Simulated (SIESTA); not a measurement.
# Mg5Se: equation of state with LDA

Crystal: Mg5Se.

```
Se Mg
1.0
     5.42047   -1.72051    0.00000
     5.42047    1.72051    0.00000
    -2.39049    0.00000    7.55143
Se Mg
1 5
Direct
  0.58323 0.58323 0.70353
  0.27959 0.27959 0.67299
  0.95013 0.95013 0.45440
  0.65687 0.65687 0.29167
  0.33964 0.33964 0.10467
  0.02386 0.02386 0.93941
```

The cell comes from a database or a generator and needn't be the stable form of this composition.

```
Program             : SIESTA 5.4.2
Task                : equation of state
Functional          : LDA
Potentials or basis : PseudoDojo 0.4 standard (LDA files)
Basis               : DZP (energy shift 0.003 Ry; two zetas on semicore shells)
Grid cutoff         : 800 Ry
Energy shift        : 0.003 Ry
k mesh              : 6 × 6 × 3
Occupations         : fermi-dirac, width 0.05 eV
Spin                : no spin polarisation
```

The equilibrium volume is 22.99 Å³/atom. The bulk modulus at fixed shape and positions is 42 GPa and the pressure derivative of the bulk modulus is 4.4.

Energy against volume, from the lowest point:
| volume (Å³/atom) | energy (meV/atom) |
| --- | --- |
| 22.066 | 5.21 |
| 22.536 | 1.20 |
| 23.005 | 0.00 |
| 23.475 | 1.29 |
| 23.944 | 4.83 |
| 24.414 | 10.37 |
| 24.883 | 17.72 |

All runs of the series together: 11 min on 1 thread of Intel(R) Xeon(R) 6975P-C (Granite Rapids), with other jobs on the host.

Caveat: the cell was scaled at fixed shape and fractional positions, which overstates the stiffness of a crystal with free parameters, most of all of layers and chains; the basis of atomic orbitals isn't converged, which shifts pressures, moduli and gaps.
